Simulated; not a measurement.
# ScAs: structure and electronic structure

Aim: relax ScAs, then solve it with and without frozen cores. Methods of the runs shown: PAW and LAPW. Its runs: cell and atoms relaxed (PAW and LAPW); the reference run (LAPW and PAW).

Program: an electronic-structure code. Level of theory: DFT PBEsol, with the methods named in each step. These are calculated values, not measurements.

## 1. The starting structure

It takes space group Fm-3m (No. 225, cubic). The conventional cell has a = 5.464 Å, b = 5.464 Å, c = 5.464 Å, α = 90.00°, β = 90.00°, γ = 90.00°. Sc (site symmetry m-3m) is surrounded by 6 As at 2.73 Å. Around As (site symmetry m-3m) lie 6 Sc at 2.73 Å.

As a file:

```xyz
2
Lattice="0.0000 2.7320 2.7320 2.7320 0.0000 2.7320 2.7320 2.7320 0.0000" Properties=species:S:1:pos:R:3 pbc="T T T"
Sc    0.0000    0.0000    0.0000
As    2.7320    2.7320    2.7320
```

Atoms are numbered in the order of the input: Sc1, As2.

## 2. Cell and atoms relaxed, PAW

input.yaml

```yaml
crystal:
  lattice:
    - [0.0, 2.732, 2.732]
    - [2.732, 0.0, 2.732]
    - [2.732, 2.732, 0.0]
  atoms:
    - { symbol: Sc, position: [0.0, 0.0, 0.0] }
    - { symbol: As, position: [0.5, 0.5, 0.5] }
kpoints:
  mp_grid: { grid: [13, 13, 13] }
scf:
  occupations: { method: fermi_dirac, width: 0.05 }
hamiltonian:
  xc: pbesol
  pseudopotentials: { kind: paw }
output:
  forces: true
  stress: true
relax:
  f_tol: 0.005
  max_steps: 50
  cell: {}
```

Started as:

```bash
$ dft run input.yaml --threads 1 --pin off --max-ram 2048MiB --backend cpu --events-out ev --progress --plain --runs-dir out
```

Further steps of the session: The relaxed cell, LAPW; The relaxed cell, PAW; Cell and atoms relaxed, LAPW.

Before running it: what results should come out? Wanted: volume, relaxed; gap (for each run or level that gives them).

As calculated:

| quantity | value |
| --- | --- |
| volume, relaxed (PAW) | 19.799 Å³/atom, Fm-3m |
| volume, relaxed (LAPW) | 19.799 Å³/atom, Fm-3m |
| gap (LAPW) | none |

Relaxing changes the volume by -2.9 %, to 19.80 Å³/atom; LAPW takes no step, as its stress at PAW's cell is inside the tolerance. Bands cross the Fermi level: the crystal is a metal at this level. PAW lies less than 0.01 GPa from LAPW in pressure.

Time and hardware: 4 timed runs behind this (inputs of 2 atoms) took 3.5 to 29 s of wall time each, on one thread of Arm Neoverse V2. The hosts were shared, so the times are rough. The program was a development build.
